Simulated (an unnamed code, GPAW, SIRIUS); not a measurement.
NaTiO2: 3 runs at one level of theory

```
Ti Na O
1.0
     1.50659    0.86983    5.39905
    -1.50659    0.86983    5.39905
     0.00000   -1.73966    5.39905
Ti Na O
1 1 2
Direct
  0.50000 0.50000 0.50000
  0.00000 0.00000 0.00000
  0.23620 0.23620 0.23620
  0.76380 0.76380 0.76380
```

The cell comes from a database or a generator and needn't be the stable form of this composition.

Alike in all runs: task single point; functional PBEsol; k mesh 10 × 10 × 10; occupations fermi-dirac, width 0.05 eV; no spin polarisation; no spin-orbit coupling. Pressure is positive in compression and, in plane waves, holds the error of the finite cutoff.

```json
{"program and potentials": "SIRIUS, PseudoDojo 0.4.1 PBEsol standard (scalar relativistic)", "plane-wave cutoff (eV)": "1202", "notes": "8.25 valence electrons an atom on average", "pressure (GPa)": "-4.14"}
{"program and potentials": "unnamed code, all-electron LAPW, scalar-relativistic", "plane-wave cutoff (eV)": "-", "notes": "-", "pressure (GPa)": "-3.86"}
{"program and potentials": "GPAW, PAW data sets generated for this functional", "plane-wave cutoff (eV)": "800", "notes": "7.75 valence electrons an atom on average", "pressure (GPa)": "-2.89"}
```

Force on atom 3 (O), eV/Å:

```tsv
program and potentials	x	y	z
SIRIUS, PseudoDojo 0.4.1 PBEsol standard (scalar relativistic)	0.000	0.000	-0.067
unnamed code, all-electron LAPW, scalar-relativistic	0.000	0.000	-0.033
```

The pressure spans -4.14 (SIRIUS, PseudoDojo 0.4.1 PBEsol standard (scalar relativistic)) to -2.89 GPa (GPAW, PAW data sets generated for this functional), with all-electron results at -3.86.

Differences between rows come from potentials, basis sets and numerical settings, since the functional is the same but for its coding. Runs on potential files found faulty are left out.

Wall-clock times with 4 atoms in the input: PBEsol single point in the unnamed code, 41 s on 2 threads of Arm Neoverse V1. The times give a sense of scale. The hosts were shared with other jobs. The unnamed code was a development build.
